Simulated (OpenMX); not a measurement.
# CuO (Tenorite) under changes of volume

One of the cells (10.135 Å³/atom); the others are scaled copies at fixed shape and fractional positions:

```xyz
4
Lattice="2.3418 -1.7113 0.0000 2.3418 1.7113 0.0000 -0.8500 0.0000 5.0579" Properties=species:S:1:pos:R:3 pbc="T T T"
Cu    0.7459   -0.8557    2.5289
Cu    1.1709    0.8557    0.0000
O     1.7043    0.2793    3.7934
O     2.1293   -0.2793    1.2645
```

| Property | Result |
| --- | --- |
| Program | OpenMX 3.8.5 |
| Functional | PBE |
| Potentials or basis | OpenMX 2013 PBE set, Cu6.0H-s2p2d1, O6.0-s2p2, fixed grid of 36 × 36 × 70 points |
| k mesh | 11 × 11 × 5 |
| Occupations | fermi-dirac, width 0.05 eV |
| Spin | no spin polarisation |

| volume (Å³/atom) | energy over the lowest point (meV/atom) | largest force (eV/Å) |
| --- | --- | --- |
| 9.527 | ? | ? |
| 9.730 | 45.99 | 0.127 |
| 9.932 | 26.40 | 0.048 |
| 10.135 | 12.62 | 0.026 |
| 10.338 | 4.01 | 0.089 |
| 10.540 | 0.00 | 0.152 |
| 10.743 | 0.16 | 0.209 |

Q: What does the run at 9.527 Å³/atom give?

A: Energy over the lowest point 72.02 meV/atom; largest force 0.209 eV/Å.

Worked out: A Birch-Murnaghan fit of order 3 (a polynomial in V^(-2/3)) to the other rows has its minimum at 10.63 Å³/atom with B0 = V·E''(V) = 161 GPa and B' = 5.1 at fixed shape and positions, which overstates the stiffness. It gives 72.21 meV/atom at 9.527 Å³/atom, against the run's 72.02.

Energies are extrapolated to zero smearing.

Caveats: the transition metal has a single d function, too few for pressures, volumes and moments; the basis of atomic orbitals isn't converged, which shifts pressures, moduli and gaps; the run has no spin polarisation.

Cost: 7 timed runs behind this (PBE single point; inputs of 4 atoms) took 71 to 83 s of wall time each (median 75 s), on one thread of Arm Neoverse V2. Launch command: `openmx CuO.dat -nt 1 > CuO.std`. The hosts were shared, so the times are rough.
